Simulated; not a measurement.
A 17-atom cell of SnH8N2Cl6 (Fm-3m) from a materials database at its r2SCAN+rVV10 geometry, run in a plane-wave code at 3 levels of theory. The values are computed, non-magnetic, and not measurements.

The PBE+SOC input:
```yaml
crystal:
  lattice:
    - [0.0, 4.9606367181, 4.9606367181]
    - [4.9606367181, 0.0, 4.9606367181]
    - [4.9606367181, 4.9606367181, 0.0]
  atoms:
    - { symbol: Sn, position: [0.0, 0.0, 0.0] }
    - { symbol: H, position: [0.3096712756, 0.0709861733, 0.3096712756] }
    - { symbol: H, position: [0.6903287244, 0.6903287244, 0.9290138267] }
    - { symbol: H, position: [0.6903287244, 0.6903287244, 0.6903287244] }
    - { symbol: H, position: [0.9290138267, 0.6903287244, 0.6903287244] }
    - { symbol: H, position: [0.3096712756, 0.3096712756, 0.3096712756] }
    - { symbol: H, position: [0.0709861733, 0.3096712756, 0.3096712756] }
    - { symbol: H, position: [0.3096712756, 0.3096712756, 0.0709861733] }
    - { symbol: H, position: [0.6903287244, 0.9290138267, 0.6903287244] }
    - { symbol: "N", position: [0.25, 0.25, 0.25] }
    - { symbol: "N", position: [0.75, 0.75, 0.75] }
    - { symbol: Cl, position: [0.2462070433, 0.7537929567, 0.2462070433] }
    - { symbol: Cl, position: [0.7537929567, 0.7537929567, 0.2462070433] }
    - { symbol: Cl, position: [0.2462070433, 0.2462070433, 0.7537929567] }
    - { symbol: Cl, position: [0.2462070433, 0.7537929567, 0.7537929567] }
    - { symbol: Cl, position: [0.7537929567, 0.2462070433, 0.2462070433] }
    - { symbol: Cl, position: [0.7537929567, 0.2462070433, 0.7537929567] }
kpoints:
  mp_grid: { grid: [4, 4, 4] }
  band_path:
    path:
      - [0.0, 0.0, 0.0]
      - [0.5, 0.0, 0.5]
      - [0.625, 0.25, 0.625]
      - [0.375, 0.375, 0.75]
      - [0.5, 0.5, 0.5]
      - [0.5, 0.25, 0.75]
    npoints: 1
hamiltonian:
  xc: pbe
scf:
  occupations: { method: fixed }
  n_extra_bands: 16
magnetization:
  noncollinear: true
  spin_orbit: true
output:
  forces: true
  stress: true
  eigenvalues: true
```

Main results, then, where recorded, the levels near the gap in eV from the Fermi energy (columns number the bands from 0), one row a point of the path (Γ, X, U, K, L, W):
```
Crystal: 17 atoms, lattice volume = 244.142 Å³
Symmetry: 48 space group operations + 48 with time reversal
Magnetic group: BNS 225.117 (UNI 1619)
```
```
Basis set: ecut = 420 eV, 4693 PW (Γ)
Bands: 90, of which v1, the nominal top of the filled ones, is band 74 counted from 1 (73 counted from 0)
k-points: 8 of 64
Free energy (F): -13410.616628 eV
Fermi energy:    1.778436 eV
--- Forces (eV/Å), atoms counted from 1 ---
  atom   1  Sn      0.00000      0.00000      0.00000
  atom   2  H     -0.16492      0.16492    -0.16492
  atom   3  H       0.16492      0.16492    -0.16492
  atom   4  H     -0.16492    -0.16492    -0.16492
  atom   5  H     -0.16492      0.16492      0.16492
  atom   6  H       0.16492      0.16492      0.16492
  atom   7  H       0.16492    -0.16492    -0.16492
  atom   8  H     -0.16492    -0.16492      0.16492
  atom   9  H       0.16492    -0.16492      0.16492
  atom  10  N       0.00000      0.00000      0.00000
  atom  11  N       0.00000      0.00000      0.00000
  atom  12  Cl      0.00000      0.18584      0.00000
  atom  13  Cl      0.00000      0.00000    -0.18584
  atom  14  Cl      0.00000      0.00000      0.18584
  atom  15  Cl    -0.18584      0.00000      0.00000
  atom  16  Cl      0.18584      0.00000      0.00000
  atom  17  Cl      0.00000    -0.18584      0.00000
--- Stress (GPa, compression-positive) ---
        2.831066       0.000000       0.000000
        0.000000       2.831066       0.000000
        0.000000       0.000000       2.831066
  P = ⅓ Tr σ = 2.8311 GPa (28.311 kbar)
```
```tsv
band_68	band_69	band_70	band_71	band_72	band_73	band_74	band_75	band_76	band_77	band_78	band_79
-0.071	-0.071	0.000	0.000	0.000	0.000	2.318	2.318	5.398	5.398	6.076	6.076
-0.675	-0.675	-0.654	-0.654	-0.038	-0.038	3.608	3.608	7.004	7.004	7.262	7.262
-0.604	-0.604	-0.585	-0.585	-0.172	-0.172	3.592	3.592	6.839	6.839	7.300	7.300
-0.604	-0.604	-0.585	-0.585	-0.172	-0.172	3.592	3.592	6.839	6.839	7.300	7.300
-0.360	-0.360	-0.320	-0.320	-0.257	-0.257	3.313	3.313	6.057	6.057	6.736	6.736
-0.620	-0.620	-0.361	-0.361	-0.346	-0.346	3.621	3.621	6.994	6.994	7.389	7.389
```

With PBE+SOC the gap is 2.32 eV and direct, at Γ.

Question: Another run on the same cell gave
```
Basis set: ecut = 500 eV, 6183 PW (Γ)
Bands: 45, of which v1, the nominal top of the filled ones, is band 37 counted from 1 (36 counted from 0)
k-points: 8 of 64
Free energy (F): -13451.290266 eV
Fermi energy:    1.357942 eV
--- Forces (eV/Å), atoms counted from 1 ---
  atom   1  Sn      0.00000      0.00000      0.00000
  atom   2  H       0.02873    -0.02873      0.02873
  atom   3  H     -0.02873    -0.02873      0.02873
  atom   4  H       0.02873      0.02873      0.02873
  atom   5  H       0.02873    -0.02873    -0.02873
  atom   6  H     -0.02873    -0.02873    -0.02873
  atom   7  H     -0.02873      0.02873      0.02873
  atom   8  H       0.02873      0.02873    -0.02873
  atom   9  H     -0.02873      0.02873    -0.02873
  atom  10  N       0.00000      0.00000      0.00000
  atom  11  N       0.00000      0.00000      0.00000
  atom  12  Cl      0.00000    -0.01544      0.00000
  atom  13  Cl      0.00000      0.00000      0.01544
  atom  14  Cl      0.00000      0.00000    -0.01544
  atom  15  Cl      0.01544      0.00000      0.00000
  atom  16  Cl    -0.01544      0.00000      0.00000
  atom  17  Cl      0.00000      0.01544      0.00000
--- Stress (GPa, compression-positive) ---
        0.660553       0.000000       0.000000
        0.000000       0.660553       0.000000
        0.000000       0.000000       0.660553
  P = ⅓ Tr σ = 0.6606 GPa (6.606 kbar)
```
```tsv
band_34	band_35	band_36	band_37	band_38	band_39
0.000	0.000	0.000	2.812	6.016	6.960
-0.686	-0.674	-0.015	4.110	7.849	7.984
-0.598	-0.583	-0.151	4.096	7.617	7.948
-0.598	-0.583	-0.151	4.096	7.617	7.948
-0.340	-0.270	-0.270	3.813	6.763	7.399
-0.616	-0.336	-0.336	4.125	7.850	8.057
```
Which level of theory gave it?

Answer: It is r2SCAN, on 4×4×4; the blocks that differ from the first input, but for the band path:
```yaml
hamiltonian:
  xc: r2scan
scf:
  occupations: { method: fixed }
  n_extra_bands: 8
```
(magnetization left out)
The r2SCAN gap is direct at Γ: 2.81 eV. With the atoms held, the mean pressure is +0.66 GPa (compression positive).

HSE06. Against the first input these blocks differ (the band path and keys that only write files left aside):
```yaml
hamiltonian:
  xc: hse06
scf:
  occupations: { method: fixed }
  n_extra_bands: 8
```
(magnetization left out)

```
Basis set: ecut = 420 eV, 4693 PW (Γ)
Bands: 45, of which v1, the nominal top of the filled ones, is band 37 counted from 1 (36 counted from 0)
k-points: 8 of 64
Exchange kernel: α = 0.2500, screened, ω = 0.2079 Å⁻¹, Wigner–Seitz truncation, v(0) = 1046.9110 eV·Å³, q-mesh 4×4×4
hybrid outer 1: dexx = +1.935e-2 eV, tail = 6.79e-5 eV
hybrid outer 2: dexx = +5.337e-7 eV, tail = 9.40e-9 eV, Δε = 8.98e-4 eV, ΔF = 1.52e-3 eV/Å
Free energy (F): -13416.994723 eV
Fermi energy:    0.772963 eV
--- Forces (eV/Å), atoms counted from 1 ---
  atom   1  Sn      0.00000      0.00000      0.00000
  atom   2  H       0.05673    -0.05673      0.05673
  atom   3  H     -0.05673    -0.05673      0.05673
  atom   4  H       0.05673      0.05673      0.05673
  atom   5  H       0.05673    -0.05673    -0.05673
  atom   6  H     -0.05673    -0.05673    -0.05673
  atom   7  H     -0.05673      0.05673      0.05673
  atom   8  H       0.05673      0.05673    -0.05673
  atom   9  H     -0.05673      0.05673    -0.05673
  atom  10  N       0.00000      0.00000      0.00000
  atom  11  N       0.00000      0.00000      0.00000
  atom  12  Cl      0.00000    -0.14866      0.00000
  atom  13  Cl      0.00000      0.00000      0.14866
  atom  14  Cl      0.00000      0.00000    -0.14866
  atom  15  Cl      0.14866      0.00000      0.00000
  atom  16  Cl    -0.14866      0.00000      0.00000
  atom  17  Cl      0.00000      0.14866      0.00000
--- Stress (GPa, compression-positive) ---
        0.866514       0.000000       0.000000
        0.000000       0.866514       0.000000
        0.000000       0.000000       0.866514
  P = ⅓ Tr σ = 0.8665 GPa (8.665 kbar)
```
```tsv
band_34	band_35	band_36	band_37	band_38	band_39
0.000	0.000	0.000	3.641	6.835	7.770
-0.680	-0.522	-0.015	5.032	8.759	8.830
-0.625	-0.529	-0.149	5.018	8.448	8.863
-0.625	-0.529	-0.149	5.018	8.448	8.863
-0.357	-0.232	-0.232	4.714	7.546	8.240
-0.530	-0.351	-0.351	5.050	8.684	8.975
```

HSE06 gives a direct gap of 3.64 eV at Γ. The mean pressure at these positions is +0.9 GPa, compression counted positive. (The program warns that its thresholds are loose for a hybrid's stress.)

Totals of different functionals, or with and without spin-orbit coupling, can't be compared.

Only the levels marked +SOC include spin-orbit coupling.

Cost: 6 timed runs behind this (inputs of 17 atoms) took 2 to 38 s of wall time each (median 4.9 s), on one NVIDIA H100 GPU, with 4 threads of AMD EPYC 7R13 (Zen 3). Of these: PBE band structure, 2 s; r2SCAN single point, 2.4 s; r2SCAN+rVV10 relaxation, 11 s; HSE06 single point, 38 s. The times give a sense of scale, and aren't a controlled comparison. The hosts were shared, and the program was a development build.
